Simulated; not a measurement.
Method: DFT PBE, scalar-relativistic, plane waves, PAW. All cells share a 420 eV cutoff and Γ-centred k meshes spaced at most 0.3 Å⁻¹ (0.19 for metals, 2π included).

Temperature and zero-point effects are left out. Only the structures computed here compete, so a lower one can exist. No run is spin-polarised.

8 distinct structures were compared, and only named types are asked about.

Q: Which is lower for MgO, the rock salt or the tungsten carbide structure, and by how much?

A: The rock salt structure, by 338 meV/atom. It takes 9.6 Å³/atom against 10.0.

Q: Which is lower for MgO, the wurtzite or the rock salt structure, and by how much?

A: The rock salt structure, by 68 meV/atom. It takes 9.6 Å³/atom against 12.2.

Q: Which is lower for MgO, the tungsten carbide or the wurtzite structure, and by how much?

A: The wurtzite structure, by 271 meV/atom. It takes 12.2 Å³/atom against 10.0.

Timing: 23 of the runs behind this (inputs of 2 to 16 atoms) took 0.8 to 87 s of wall time each (median 8.1 s), on 1 to 8 threads of various AMD EPYC, Arm Neoverse and Intel Xeon processors (where recorded). Some hosts were shared with other jobs. The program was a development build.
